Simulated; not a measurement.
Input and command of a plane-wave DFT calculation:

```yaml
crystal:
  lattice:
    - [5.9029365036, 0.0, 0.0]
    - [-2.9514682518, 5.112092969, 0.0]
    - [0.0, 0.0, 4.77395756]
  atoms:
    - { symbol: Ti, position: [0.16521341, 0.33042683, 0.25] }
    - { symbol: Ti, position: [0.66957317, 0.83478658, 0.25] }
    - { symbol: Ti, position: [0.16521341, 0.83478658, 0.25] }
    - { symbol: Ti, position: [0.83478658, 0.66957317, 0.75] }
    - { symbol: Ti, position: [0.33042683, 0.16521341, 0.75] }
    - { symbol: Ti, position: [0.83478658, 0.16521341, 0.75] }
    - { symbol: In, position: [0.33333333, 0.66666667, 0.75] }
    - { symbol: In, position: [0.66666667, 0.33333333, 0.25] }
basis:
  ecutwfc: 420
kpoints:
  mp_grid: { grid: [6, 6, 8] }
hamiltonian:
  xc: pbe
scf:
  occupations: { method: gaussian, width: 0.1 }
output:
  forces: true
  stress: true
  eigenvalues: true
relax:
  adjacent_minimum: "off"
  f_tol: 0.01
  max_steps: 80
  cell: { stress_tol: 0.05 }
```

```bash
dft run input.yaml --threads 1 --pin off --max-ram 2560MiB --backend cpu --events-out ev --progress --plain --runs-dir out
```

Processor: Intel(R) Xeon(R) 6975P-C (Granite Rapids), 1 thread, on a host shared with other jobs.

Problem. How long does it run, and how much memory does it take?

Solution. About 50 s on 1 thread of Intel(R) Xeon(R) 6975P-C (Granite Rapids) (shared host), peak memory 0.59 GiB. It solves 59 bands at 35 k points (the mesh reduced by the symmetry that the task leaves, which can be less than the crystal's) with about 2837 plane waves (on the last cell), in 36 SCF iterations over 5 ionic steps.
